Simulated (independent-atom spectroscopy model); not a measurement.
**Photoelectron survey of RbInTe₂**

Material: RbInTe₂, density 5.035 g/cm³ (from a DFT-relaxed cell). Simulated without chemical shifts from Dirac-Slater cross sections, dipole angular factors and TPP-2M paths; analyser transmission is flat. The TPP-2M gap parameter is set to 0, which shortens the paths if the solid is an insulator. At this photon energy non-dipole terms are ignored and TPP-2M is extrapolated. Listed are full shells bound by more than 14 eV, with kinetic energy above 150 eV and area above 1 % of the strongest (a doublet is listed only if both partners pass the cuts on binding and kinetic energy, and then whole if its stronger partner passes 1 %); Auger lines and the 2s levels of N, O and F are left out, and shallow levels are bands in real solids.

Conditions: photon energy 5414.7 eV, 90° between source and analyser.

| binding energy (eV) | assignment | relative intensity |
| --- | --- | --- |
| 40.4 | Te 4d5/2 | 3.0 |
| 41.9 | Te 4d3/2 | 2.2 |
| 73.5 | In 4p | 5.5 |
| 103.3 | Te 4p | 15.1 |
| 122.9 | In 4s | 2.7 |
| 169.4 | Te 4s | 6.8 |
| 239.1 | Rb 3p3/2 | 5.7 |
| 248.7 | Rb 3p1/2 | 3.1 |
| 326.7 | Rb 3s | 5.8 |
| 443.9 | In 3d5/2 | 6.4 |
| 451.4 | In 3d3/2 | 4.6 |
| 573.0 | Te 3d5/2 | 18.7 |
| 583.4 | Te 3d3/2 | 13.5 |
| 665.3 | In 3p3/2 | 18.8 |
| 703.2 | In 3p1/2 | 10.3 |
| 820.8 | Te 3p3/2 | 46.4 |
| 827.2 | In 3s | 12.0 |
| 870.8 | Te 3p1/2 | 25.3 |
| 1006.0 | Te 3s | 27.1 |
| 1804.0 | Rb 2p3/2 | 31.8 |
| 1864.0 | Rb 2p1/2 | 17.1 |
| 2065.0 | Rb 2s | 24.2 |
| 3730.0 | In 2p3/2 | 57.0 |
| 3938.0 | In 2p1/2 | 28.4 |
| 4238.0 | In 2s | 18.5 |
| 4341.0 | Te 2p3/2 | 100.0 |
| 4612.0 | Te 2p1/2 | 44.0 |
| 4939.0 | Te 2s | 20.8 |
